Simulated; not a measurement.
## K₄BeAs₂: input and output

The input, for the program (plane waves, PAW):

```yaml
crystal:
  lattice:
    - [2.823821, 4.891001, 0.0]
    - [-2.823821, 4.891001, 0.0]
    - [0.0, -3.260664, 8.549953]
  atoms:
    - { symbol: Be, position: [0.0, 0.0, 0.0] }
    - { symbol: K, position: [0.37615, 0.37615, 0.12845] }
    - { symbol: K, position: [0.62385, 0.62385, 0.87155] }
    - { symbol: As, position: [0.07985, 0.07985, 0.23955] }
    - { symbol: As, position: [0.92015, 0.92015, 0.76045] }
    - { symbol: K, position: [0.20833, 0.20833, 0.62499] }
    - { symbol: K, position: [0.79167, 0.79167, 0.37501] }
  symmetry: { tolerance: 0.0003 }
kpoints:
  mp_grid: { grid: [5, 5, 5], shift: [0, 0, 0] }
  band_path:
    path:
      - [0.0, 0.0, 0.0]
      - [0.0, 0.0, 0.5]
      - [0.30909324, -0.30909324, 0.5]
      - [0.30909324, -0.38181352, 0.19090676]
      - [0.5, 0.0, 0.0]
      - [0.0, 0.0, 0.0]
      - [0.34545338, -0.34545338, 0.0]
      - [0.30909324, -0.34545338, 0.34545338]
      - [0.0, -0.5, 0.5]
      - [0.0, 0.0, 0.0]
    npoints: 6
magnetization:
  spin_polarized: false
scf:
  occupations: { method: fermi_dirac }
  lower_state_search: "off"
  max_iter: 200
hamiltonian:
  pseudopotentials: { kind: paw }
  xc: pbesol
basis:
  ecutwfc: 420
  fft_grid_basis: typed
output:
  forces: true
  stress: true
  eigenvalues: true
  bader: true
  populations: true
  elf: true
  write_potential: true
  volumetric_format: npy
  dos:
    e_range: [-12, 8]
    de: 0.05
    projected: { site_lists: { As: [As], Be: [Be], K: [K] } }
checkpoint:
  read: saved_state
```

The saved state is an earlier solution for the same cell, perhaps on another mesh. 

Parts of the output:

```
Free energy (F): -15783.2202 eV
Harris-Foulkes:  -15783.2202 eV  (|F-HF|=1.79e-7)
Internal energy: -15783.2183 eV  (E = F + TS)
E sigma→0 (E₀):  -15783.2193 eV
Entropy (-TS):   -0.0019 eV (-0.272 meV/atom)
Fermi energy:    4.3945 eV
--- Forces (eV/Å), atoms counted from 1 ---
  atom   1  Be     0.0000     0.0000     0.0000
  atom   2  K      0.0000     0.0000    -0.0039
  atom   3  K      0.0000     0.0000     0.0039
  atom   4  As     0.0000     0.0000     0.3416
  atom   5  As     0.0000     0.0000    -0.3416
  atom   6  K      0.0000     0.0000     0.0166
  atom   7  K      0.0000     0.0000    -0.0166
--- Stress (GPa, compression-positive) ---
       -0.2708       0.0000       0.0000
        0.0000      -0.2708       0.0000
        0.0000       0.0000       0.7634
  P = ⅓ Tr σ = 0.0740 GPa (0.740 kbar)
--- Löwdin populations: 7 sites ---
  site symbol       q [e]
     0     Be      0.7252
     1      K      8.3865
     2      K      8.3865
     3     As     16.5776
     4     As     16.5776
     5      K      8.3483
     6      K      8.3483
  spilling = 0.0096 (of n_electrons = 68.0000)
--- Bader charges: 7 sites ---
  site symbol  charge [e]  shift [e]
     0     Be      1.3710     0.0003
     1      K      0.7144     0.0000
     2      K      0.7144     0.0000
     3     As     -2.1205     0.0001
     4     As     -2.1205     0.0001
     5      K      0.7206     0.0000
     6      K      0.7206     0.0000
```

Origin: a database entry at a rescaled volume.

Run time: the run behind this (7 atoms in its input) took 54 s of wall time on one thread (processor not recorded). The program was a development build.
